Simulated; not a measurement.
## LuTe: levels along high-symmetry lines

```yaml
crystal:
  lattice:
    - [0.00000, 2.98050, 2.98050]
    - [2.98050, 0.00000, 2.98050]
    - [2.98050, 2.98050, 0.00000]
  atoms:
    - { symbol: Lu, position: [0.00000, 0.00000, 0.00000] }
    - { symbol: Te, position: [0.50000, 0.50000, 0.50000] }
```

Atom numbers follow the list: Lu1, Te2.

The cell is COD entry 1538178, as deposited and not checked against the literature; nothing was relaxed.

Spin–orbit coupling is left out, though it moves levels of the heavy atoms by tenths of an eV or more.

Method: DFT, PBE, all-electron LAPW, scalar-relativistic.

The runs use a Γ-centred 12×12×12 k mesh, Fermi–Dirac smearing of 0.03 eV, basis error target 1 meV/atom, no spin polarisation.

Points in fractions of the reciprocal vectors of this cell: Γ (0, 0, 0), X (0.5, 0, 0.5), U (0.625, 0.25, 0.625), K (0.375, 0.375, 0.75), L (0.5, 0.5, 0.5), W (0.5, 0.25, 0.75). The path joins them by straight lines in the order Γ–X–U–K–Γ–L–W–X; legs that retrace an earlier one aren't tabulated. Energies are in eV from the Fermi level.

(1) List the levels at U between -8 and 1 eV.

(2) List the levels at Γ between -8 and 1 eV.

(3) List the levels at L between -8 and 1 eV.

(4) What is the band gap?

Answers

(1) -6.38, -6.35, -6.33, -6.32 (×2), -6.31, -6.30, -5.48, -5.46, -4.05, -0.70.

(2) -6.39 (×3), -6.32, -6.30 (×3), -2.22 (×3), -0.28 (×3), 0.45 (×2).

(3) -7.19, -6.33 (×2), -6.32 (×3), -6.30 (×2), -4.40 (×2).

(4) none: with an odd electron count and no spin polarisation the bands can't all be full, a metal in this set-up (spin order or a larger cell could open a gap).

Time and hardware: the run behind this (2 atoms in its input) took 24 s of wall time on one thread of Intel Xeon 6975P-C (Granite Rapids), with a peak memory of 0.5 GiB. The command was `dft run input.yaml --threads 1 --pin off --max-ram 2048MiB --backend cpu --events-out ev --progress --plain --runs-dir out`. The host was shared with other jobs. The program was a development build.
